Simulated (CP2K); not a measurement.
# SnS (Fm-3m) in CP2K: notebook

Runs on SnS. Level: LDA. Tasks: single point, equation of state.

Program: CP2K 2026.2. These are calculated values, not measurements. Logs are shortened: lines on timing, memory, paths and dates and some standing lists are left out, and cuts for length are marked.

## Step 1: Starting point

Symmetry: Fm-3m, No. 225, cubic system. The conventional cell has a = 5.800 Å, b = 5.800 Å, c = 5.800 Å, α = 90.00°, β = 90.00°, γ = 90.00°. Around Sn (site symmetry m-3m) lie 6 S at 2.90 Å. Around S (site symmetry m-3m) lie 6 Sn at 2.90 Å.

Measurements of this composition are mostly on another form, of space group No. 62.

## Step 2: Single point, LDA, 24.39 Å³/atom

Input file sns_eos.inp:

```
&GLOBAL
  PROJECT sns_eos
  RUN_TYPE ENERGY_FORCE
  PRINT_LEVEL LOW
&END GLOBAL
&FORCE_EVAL
  METHOD QS
  STRESS_TENSOR ANALYTICAL
  &DFT
    BASIS_SET_FILE_NAME BASIS_MOLOPT_UZH
    POTENTIAL_FILE_NAME GTH_POTENTIALS
    &MGRID
      CUTOFF 450
      REL_CUTOFF 60
      NGRIDS 4
    &END MGRID
    &QS
      METHOD GPW
      EPS_DEFAULT 1.0E-9
    &END QS
    &KPOINTS
      SCHEME MONKHORST-PACK 8 8 8
      GAMMA_CENTERED T
      SYMMETRY T
      SYMMETRY_BACKEND SPGLIB
    &END KPOINTS
    &SCF
      SCF_GUESS ATOMIC
      EPS_SCF 1.0E-6
      MAX_SCF 100
      ADDED_MOS 10
      CHOLESKY OFF
      EPS_EIGVAL 1.0E-7
      &DIAGONALIZATION ON
        ALGORITHM STANDARD
      &END DIAGONALIZATION
      &MIXING ON
        METHOD BROYDEN_MIXING
        ALPHA 0.4
        BETA 1.5
        NBUFFER 8
      &END MIXING
      &SMEAR ON
        METHOD FERMI_DIRAC
        ELECTRONIC_TEMPERATURE [K] 116.045
      &END SMEAR
    &END SCF
    &XC
      &XC_FUNCTIONAL
        &LDA_X
        &END LDA_X
        &LDA_C_PW
        &END LDA_C_PW
      &END XC_FUNCTIONAL
    &END XC
    &PRINT
      &KPOINTS ON
      &END KPOINTS
      &MULLIKEN ON
      &END MULLIKEN
      &MO ON
        ENERGIES T
        OCCUPATION_NUMBERS T
        &EACH
          QS_SCF 0
        &END EACH
        ADD_LAST NUMERIC
      &END MO
    &END PRINT
  &END DFT
  &SUBSYS
    &CELL
      A 4.1012193309 0.0000000000 0.0000000000
      B 2.0506096654 3.5517601270 0.0000000000
      C 2.0506096654 1.1839200423 3.3486315613
      PERIODIC XYZ
    &END CELL
    &COORD
      SCALED
      Sn  0.5000000000 0.5000000000 0.5000000000
      S   0.0000000000 0.0000000000 0.0000000000
    &END COORD
    &KIND Sn
      BASIS_SET TZVP-MOLOPT-PBE-GTH-q4
      POTENTIAL GTH-PADE-q4
    &END KIND
    &KIND S
      BASIS_SET TZVP-MOLOPT-PBE-GTH-q6
      POTENTIAL GTH-PADE-q6
    &END KIND
    &PRINT
      &ATOMIC_COORDINATES ON
      &END ATOMIC_COORDINATES
      &CELL ON
      &END CELL
    &END PRINT
  &END SUBSYS
  &PRINT
    &FORCES ON
    &END FORCES
    &STRESS_TENSOR ON
    &END STRESS_TENSOR
  &END PRINT
&END FORCE_EVAL
```

Potentials or basis: GTH_POTENTIALS Sn GTH-PADE-q4, S GTH-PADE-q6; TZVP-MOLOPT-PBE-GTH basis.

Launch:

```sh
> OMP_NUM_THREADS=1 cp2k.psmp -i sns_eos.inp -o sns_eos.out
```

sns_eos.out:

```text

 CP2K| version string:                                       CP2K version 2026.2
 CP2K| Input file name                                               sns_eos.inp

 GLOBAL| Force Environment number                                              1
 GLOBAL| Basis set file name                                    BASIS_MOLOPT_UZH
 GLOBAL| Potential file name                                      GTH_POTENTIALS
 GLOBAL| MM Potential file name                                     MM_POTENTIAL
 GLOBAL| Coordinate file name                                      __STD_INPUT__
 GLOBAL| Method name                                                        CP2K
 GLOBAL| Project name                                                    sns_eos
 GLOBAL| Run type                                                   ENERGY_FORCE
 GLOBAL| FFT library                                                       FFTW3
[... 8 lines left out ...]
 GLOBAL| CPU model name                                                  UNKNOWN

 CELL| Volume [angstrom^3]:                                            48.778000
 CELL| Vector a [angstrom]:       4.101     0.000     0.000   |a| =     4.101219
 CELL| Vector b [angstrom]:       2.051     3.552     0.000   |b| =     4.101219
 CELL| Vector c [angstrom]:       2.051     1.184     3.349   |c| =     4.101219
 CELL| Angle (b,c), alpha [degree]:                                    60.000000
 CELL| Angle (a,c), beta  [degree]:                                    60.000000
 CELL| Angle (a,b), gamma [degree]:                                    60.000000
 CELL| Numerically orthorhombic:                                              NO
 CELL| Periodicity                                                           XYZ

 CELL_REF| Volume [angstrom^3]:                                        48.778000
 CELL_REF| Vector a [angstrom     4.101     0.000     0.000   |a| =     4.101219
 CELL_REF| Vector b [angstrom     2.051     3.552     0.000   |b| =     4.101219
 CELL_REF| Vector c [angstrom     2.051     1.184     3.349   |c| =     4.101219
 CELL_REF| Angle (b,c), alpha [degree]:                                60.000000
 CELL_REF| Angle (a,c), beta  [degree]:                                60.000000
 CELL_REF| Angle (a,b), gamma [degree]:                                60.000000
 CELL_REF| Numerically orthorhombic:                                          NO
 CELL_REF| Periodicity                                                       XYZ
[... 10 lines left out ...]

  Total number of            - Atomic kinds:                                   2
                             - Atoms:                                          2
                             - Shell sets:                                     2
                             - Shells:                                        14
                             - Primitive Cartesian functions:                  8
                             - Cartesian basis functions:                     36
                             - Spherical basis functions:                     34

  Maximum angular momentum of- Orbital basis functions:                        2
                             - Local part of the GTH pseudopotential:          0
                             - Non-local part of the GTH pseudopotential:      4

 MODULE QUICKSTEP: ATOMIC COORDINATES IN ANGSTROM

   Atom Kind Element         X             Y             Z       Z(eff)     Mass
      1    1 Sn   50      4.101219      2.367840      1.674316   4.0000 118.7100
      2    2 S    16      0.000000      0.000000      0.000000   6.0000  32.0650

 SCF PARAMETERS         Density guess:                                    ATOMIC
[... 9 lines left out ...]
                        --------------------------------------------------------
                        level_shift [a.u.]:                             0.000000
                        added MOs                                        10    0
                        --------------------------------------------------------
                        Mixing method:                            BROYDEN_MIXING
                                                charge density mixing in g-space
                        --------------------------------------------------------
                        Smear method:                                FERMI_DIRAC
                        Electronic temperature [K]:                        116.0
                        Electronic temperature [a.u.]:                  3.67E-04
                        Accuracy threshold:                             1.00E-10
                        --------------------------------------------------------
                        No outer SCF

 *******************************************************************************
                                    Kpoints
[... 11 lines left out ...]
 BRILLOUIN|     1           0.01562       -0.37500       -0.37500       -0.37500
[... 29 lines left out ...]
     7 Broy./Diag. 0.40E+00    0.7     0.00062239       -13.8312542035  3.39E-03
     8 Broy./Diag. 0.40E+00    0.7     0.00012989       -13.8321376965 -8.83E-04
     9 Broy./Diag. 0.40E+00    0.7     0.00009485       -13.8317939487  3.44E-04
    10 Broy./Diag. 0.40E+00    0.7     0.00004209       -13.8318532293 -5.93E-05
    11 Broy./Diag. 0.40E+00    0.7     0.00001187       -13.8317760753  7.72E-05
    12 Broy./Diag. 0.40E+00    0.7     0.00000119       -13.8317779531 -1.88E-06
    13 Broy./Diag. 0.40E+00    0.7     0.00000019       -13.8317759979  1.96E-06

  *** SCF run converged in    13 steps ***

  Electronic density on regular grids:         -9.9999999998        0.0000000002
  Core density on regular grids:                9.9999999759       -0.0000000241
  Total charge density on r-space grids:       -0.0000000239
  Total charge density g-space grids:          -0.0000000239

  Overlap energy of the core charge distribution:               0.00000000000263
  Self energy of the core charge distribution:                -31.63991171017524
  Core Hamiltonian energy:                                      6.81404581203698
  Hartree energy:                                              14.22729097303754
  Exchange-correlation energy:                                 -3.23320107275574
  Electronic entropic energy:                                  -0.00000000000000
  Fermi energy:                                                 0.18062760282455

  Total energy:                                               -13.83177599785384
  Total energy (extrapolated to T->0):                        -13.83177599785384

 MO| EIGENVALUES AND OCCUPATION NUMBERS FOR K POINT 1
 MO|
 MO|  Index      Eigenvalue [a.u.]        Eigenvalue [eV]             Occupation
 MO|      1              -0.309131              -8.411887               2.000000
 MO|      2              -0.121403              -3.303539               2.000000
 MO|      3               0.082282               2.239009               2.000000
 MO|      4               0.082282               2.239015               2.000000
 MO|      5               0.153356               4.173035               2.000000
 MO|      6               0.213985               5.822834               0.000000
 MO|      7               0.234541               6.382174               0.000000
 MO|      8               0.234541               6.382176               0.000000
 MO|      9               0.498633              13.568484               0.000000
 MO|     10               0.585615              15.935394               0.000000
 MO|     11               0.585615              15.935397               0.000000
 MO|     12               0.656964              17.876906               0.000000
 MO|     13               0.736294              20.035570               0.000000
[... 277 lines left out ...]
 MO|      5               0.128461               3.495608               2.000000
 MO|      6               0.222680               6.059437               0.000000
 MO|      7               0.274692               7.474737               0.000000
 MO|      8               0.320297               8.715713               0.000000
 MO|      9               0.456165              12.412872               0.000000
 MO|     10               0.590422              16.066206               0.000000
 MO|     11               0.624164              16.984356               0.000000
 MO|     12               0.640763              17.436039               0.000000
 MO|     13               0.689899              18.773095               0.000000
 MO|     14               0.770035              20.953718               0.000000
 MO|     15               0.781582              21.267934               0.000000
 MO| Sum:                                                              10.000000
 MO| E(Fermi):            0.180628 a.u.          4.915127 eV
 MO| Band gap:            0.094219 a.u.          2.563829 eV

 [... the levels of further k-points ...]

 !-----------------------------------------------------------------------------!
                     Mulliken Population Analysis

 #  Atom  Element  Kind  Atomic population                           Net charge
       1     Sn       1          3.376019                              0.623981
       2     S        2          6.623981                             -0.623981
 # Total charge                             10.000000                  0.000000

 !-----------------------------------------------------------------------------!

 ENERGY| Total FORCE_EVAL ( QS ) energy [hartree]            -13.831776269951119

 FORCES| Atomic forces [hartree/bohr]
 FORCES|   Atom     x               y               z               |f|
 FORCES|      1  3.56439149E-14  3.52625746E-15  4.96901795E-15   3.61609500E-14
 FORCES|      2 -9.60099128E-16  7.87307707E-16 -6.10637138E-15   6.23132531E-15
 FORCES| Sum     3.46838158E-14  4.31356517E-15 -1.13735343E-15
 FORCES| Total atomic force                                       3.49695224E-14

 STRESS| Analytical stress tensor [bar]
 STRESS|                        x                   y                   z
 STRESS|      x       -3.22910019244E+04  -1.04985122549E-02   7.17794201467E-03
 STRESS|      y       -1.04985122549E-02  -3.22908156853E+04   1.02393551316E-01
 STRESS|      z        7.17794201467E-03   1.02393551316E-01  -3.22911754050E+04
 STRESS| 1/3 Trace                                            -3.22909976716E+04
 STRESS| Determinant                                          -3.36700987331E+13

 STRESS| Eigenvectors and eigenvalues of the analytical stress tensor [bar]
 STRESS|                        1                   2                   3
 STRESS| Eigenvalues  -3.22912029701E+04  -3.22910017869E+04  -3.22907882576E+04
 STRESS|      x          -0.047861610084      0.998095560756     -0.038916807168
 STRESS|      y          -0.256525070942      0.025372211185      0.966204501582
 STRESS|      z           0.965351829262      0.056227239835      0.254822179651
```

It took 11 s on 1 thread of Arm Neoverse V2, shared host; peak memory 0.26 GiB.

Results:

```
Free energy            : -376.3818 eV
Pressure               : -3.2 GPa
Band gap on the k mesh : 0.64 eV, direct
Mulliken charges       : Sn +0.62; S -0.62 e
```

Caveat: Mulliken charges move with the basis; spin-orbit coupling is left out, which moves the levels of the heavy elements; the basis of atomic orbitals isn't converged, which shifts pressures, moduli and gaps.

## Step 3: Single point, LDA, 23.90 Å³/atom (volume scaled by 0.98)

sns_eos.inp: that of step 2 with these lines changed.

```diff
@@ -11,2 +11,3 @@
     POTENTIAL_FILE_NAME GTH_POTENTIALS
+    WFN_RESTART_FILE_NAME previous-RESTART.kp
     &MGRID
@@ -27,3 +28,3 @@
     &SCF
-      SCF_GUESS ATOMIC
+      SCF_GUESS RESTART
       EPS_SCF 1.0E-6
@@ -72,5 +73,5 @@
     &CELL
-      A 4.1012193309 0.0000000000 0.0000000000
-      B 2.0506096654 3.5517601270 0.0000000000
-      C 2.0506096654 1.1839200423 3.3486315613
+      A 4.0736935396 0.0000000000 0.0000000000
+      B 2.0368467697 3.5279220925 0.0000000000
+      C 2.0368467697 1.1759740308 3.3261568468
       PERIODIC XYZ
```

Potentials or basis: GTH_POTENTIALS Sn GTH-PADE-q4, S GTH-PADE-q6; TZVP-MOLOPT-PBE-GTH basis.

Launch:

```sh
> OMP_NUM_THREADS=1 cp2k.psmp -i sns_eos.inp -o sns_eos.out
```

Wall time 7.8 s (1 thread of Arm Neoverse V2, shared host); peak memory 0.25 GiB.

The run converged. Its results:

* Free energy: -376.3983 eV
* Pressure: -2.2 GPa
* Band gap on the k mesh: 0.68 eV, indirect (least direct gap 0.73 eV)
* Mulliken charges: Sn +0.62; S -0.62 e

Caveat: Mulliken charges move with the basis; spin-orbit coupling is left out, which moves the levels of the heavy elements; the basis of atomic orbitals isn't converged, which shifts pressures, moduli and gaps.

## Step 4: Single point, LDA, 24.88 Å³/atom (volume scaled by 1.02)

sns_eos.inp: that of step 3 with these lines changed.

```diff
@@ -73,5 +73,5 @@
     &CELL
-      A 4.0736935396 0.0000000000 0.0000000000
-      B 2.0368467697 3.5279220925 0.0000000000
-      C 2.0368467697 1.1759740308 3.3261568468
+      A 4.1283805154 0.0000000000 0.0000000000
+      B 2.0641902576 3.5752824027 0.0000000000
+      C 2.0641902576 1.1917608009 3.3708085756
       PERIODIC XYZ
```

Launch:

```sh
> OMP_NUM_THREADS=1 cp2k.psmp -i sns_eos.inp -o sns_eos.out
```

It took 10 s on 1 thread of Arm Neoverse V2, shared host; peak memory 0.25 GiB.

Results (log left out):

* Free energy: -376.3592 eV
* Pressure: -4.2 GPa
* Band gap on the k mesh: 0.55 eV, direct
* Mulliken charges: Sn +0.63; S -0.63 e

Caveat: Mulliken charges move with the basis; spin-orbit coupling is left out, which moves the levels of the heavy elements; the basis of atomic orbitals isn't converged, which shifts pressures, moduli and gaps.

## Step 5: Single point, LDA, 23.41 Å³/atom (volume scaled by 0.96)

sns_eos.inp: that of step 4 with these lines changed.

```diff
@@ -73,5 +73,5 @@
     &CELL
-      A 4.1283805154 0.0000000000 0.0000000000
-      B 2.0641902576 3.5752824027 0.0000000000
-      C 2.0641902576 1.1917608009 3.3708085756
+      A 4.0457906533 0.0000000000 0.0000000000
+      B 2.0228953266 3.5037574841 0.0000000000
+      C 2.0228953266 1.1679191613 3.3033742356
       PERIODIC XYZ
```

Launch:

```sh
> OMP_NUM_THREADS=1 cp2k.psmp -i sns_eos.inp -o sns_eos.out
```

Wall time 10 s (1 thread of Arm Neoverse V2, shared host); peak memory 0.25 GiB.

It converged, with:

```yaml
Free_energy: -376.4081 eV
Pressure: -1.0 GPa
Band_gap_on_the_k_mesh: 0.70 eV, indirect (least direct gap 0.83 eV)
Mulliken_charges: Sn +0.62; S -0.62 e
```

Caveat: Mulliken charges move with the basis; spin-orbit coupling is left out, which moves the levels of the heavy elements; the basis of atomic orbitals isn't converged, which shifts pressures, moduli and gaps.

## Step 6: Single point, LDA, 25.36 Å³/atom (volume scaled by 1.04)

sns_eos.inp: that of step 5 with these lines changed.

```diff
@@ -73,5 +73,5 @@
     &CELL
-      A 4.0457906533 0.0000000000 0.0000000000
-      B 2.0228953266 3.5037574841 0.0000000000
-      C 2.0228953266 1.1679191613 3.3033742356
+      A 4.1551889322 0.0000000000 0.0000000000
+      B 2.0775944661 3.5984991728 0.0000000000
+      C 2.0775944661 1.1994997242 3.3926975563
       PERIODIC XYZ
```

Potentials or basis: GTH_POTENTIALS Sn GTH-PADE-q4, S GTH-PADE-q6; TZVP-MOLOPT-PBE-GTH basis.

Launch:

```sh
> OMP_NUM_THREADS=1 cp2k.psmp -i sns_eos.inp -o sns_eos.out
```

Run time: 11 s. Hardware: 1 thread of Arm Neoverse V2, shared host; peak memory 0.25 GiB.

It converged, with:

| Item | Value |
| --- | --- |
| Free energy | -376.3311 eV |
| Pressure | -5.0 GPa |
| Band gap on the k mesh | 0.46 eV, direct |
| Mulliken charges | Sn +0.63; S -0.63 e |

Caveat: Mulliken charges move with the basis; spin-orbit coupling is left out, which moves the levels of the heavy elements; the basis of atomic orbitals isn't converged, which shifts pressures, moduli and gaps.

## Step 7: Single point, LDA, 22.93 Å³/atom (volume scaled by 0.94)

sns_eos.inp: that of step 6 with these lines changed.

```diff
@@ -73,5 +73,5 @@
     &CELL
-      A 4.1551889322 0.0000000000 0.0000000000
-      B 2.0775944661 3.5984991728 0.0000000000
-      C 2.0775944661 1.1994997242 3.3926975563
+      A 4.0174974853 0.0000000000 0.0000000000
+      B 2.0087487426 3.4792548819 0.0000000000
+      C 2.0087487426 1.1597516273 3.2802729607
       PERIODIC XYZ
```

Launch:

```sh
> OMP_NUM_THREADS=1 cp2k.psmp -i sns_eos.inp -o sns_eos.out
```

It took 11 s on 1 thread of Arm Neoverse V2, shared host; peak memory 0.25 GiB.

Results (log left out):

```
Free energy            : -376.4103 eV
Pressure               : 0.3 GPa
Band gap on the k mesh : 0.72 eV, indirect (least direct gap 0.89 eV)
Mulliken charges       : Sn +0.61; S -0.61 e
```

Caveat: Mulliken charges move with the basis; spin-orbit coupling is left out, which moves the levels of the heavy elements; the basis of atomic orbitals isn't converged, which shifts pressures, moduli and gaps.

## Step 8: Single point, LDA, 25.85 Å³/atom (volume scaled by 1.06)

sns_eos.inp: that of step 7 with these lines changed.

```diff
@@ -73,5 +73,5 @@
     &CELL
-      A 4.0174974853 0.0000000000 0.0000000000
-      B 2.0087487426 3.4792548819 0.0000000000
-      C 2.0087487426 1.1597516273 3.2802729607
+      A 4.1816558174 0.0000000000 0.0000000000
+      B 2.0908279086 3.6214201677 0.0000000000
+      C 2.0908279086 1.2071400559 3.4143076775
       PERIODIC XYZ
```

Launch:

```sh
> OMP_NUM_THREADS=1 cp2k.psmp -i sns_eos.inp -o sns_eos.out
```

Run time: 8.2 s. Hardware: 1 thread of Arm Neoverse V2, shared host; peak memory 0.25 GiB.

It converged, with:

```yaml
Free_energy: -376.2981 eV
Pressure: -5.8 GPa
Band_gap_on_the_k_mesh: 0.38 eV, direct
Mulliken_charges: Sn +0.63; S -0.63 e
```

Caveat: Mulliken charges move with the basis; spin-orbit coupling is left out, which moves the levels of the heavy elements; the basis of atomic orbitals isn't converged, which shifts pressures, moduli and gaps.

## Step 9: Equation of state, LDA

Potentials or basis: GTH_POTENTIALS Sn GTH-PADE-q4, S GTH-PADE-q6; TZVP-MOLOPT-PBE-GTH basis.

No new run: the results of the series are fitted here.

What came out:

| Item | Value |
| --- | --- |
| Equilibrium volume | 23.03 Å³/atom |
| Bulk modulus | 63 GPa |
| Pressure derivative of the bulk modulus | 4.0 |

Energy against volume, from the lowest point:
```tsv
volume (Å³/atom)	energy (meV/atom)
22.926	0.00
23.413	1.13
23.901	6.00
24.389	14.27
24.877	25.57
25.365	39.60
25.852	56.10
```

Caveat: the basis of atomic orbitals isn't converged, which shifts pressures, moduli and gaps. Zero-point motion and thermal expansion aren't in these numbers.
